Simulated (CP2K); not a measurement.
**TiPd under changes of volume**

One of the cells (16.079 Å³/atom); the others are scaled copies at fixed shape and fractional positions:

```
Pd Ti
1.0
     3.18000    0.00000    0.00000
     0.00000    3.18000    0.00000
     0.00000    0.00000    3.18000
Pd Ti
1 1
Direct
  0.00000 0.00000 0.00000
  0.50000 0.50000 0.50000
```

- Program: CP2K 2026.2
- Functional: r2SCAN
- Potentials or basis: POTENTIAL_UZH Pd GTH-SCAN-q18, Ti GTH-SCAN-q12; TZVP-MOLOPT-SCAN-GTH basis
- Density cutoff: 9184 eV
- k mesh: 8 × 8 × 8
- Occupations: fermi-dirac, width 0.1 eV
- Spin: no spin polarisation

```tsv
volume (Å³/atom)	energy over the lowest point (meV/atom)	pressure (GPa)
15.114	28.44	10.9
15.436	11.23	6.7
15.757	?	?
16.079	0.00	-0.5
16.400	4.42	-3.5
16.722	14.62	-6.2
17.043	29.99	-8.7
```

**Question.** What does the run at 15.757 Å³/atom give?

**Answer.** Energy over the lowest point 2.02 meV/atom; pressure 2.9 GPa.

Worked out: A Birch-Murnaghan fit of order 3 (a polynomial in V^(-2/3)) to the other rows has its minimum at 16.01 Å³/atom with B0 = V·E''(V) = 163 GPa and B' = 4.4. It gives 2.04 meV/atom at 15.757 Å³/atom, against the run's 2.02, and -dE/dV = 2.7 GPa, against 2.9.

Energies are extrapolated to zero smearing.

Caveats: the basis of atomic orbitals isn't converged, which shifts pressures, moduli and gaps.

Run times: 7 timed runs behind this (r2SCAN single point; inputs of 2 atoms) needed 2.1 to 2.9 min of wall time each (median 2.2 min), on one thread of Arm Neoverse V2. Launch command: `OMP_NUM_THREADS=1 cp2k.psmp -i tipd_eos.inp -o tipd_eos.out`. The hosts were shared with other jobs.
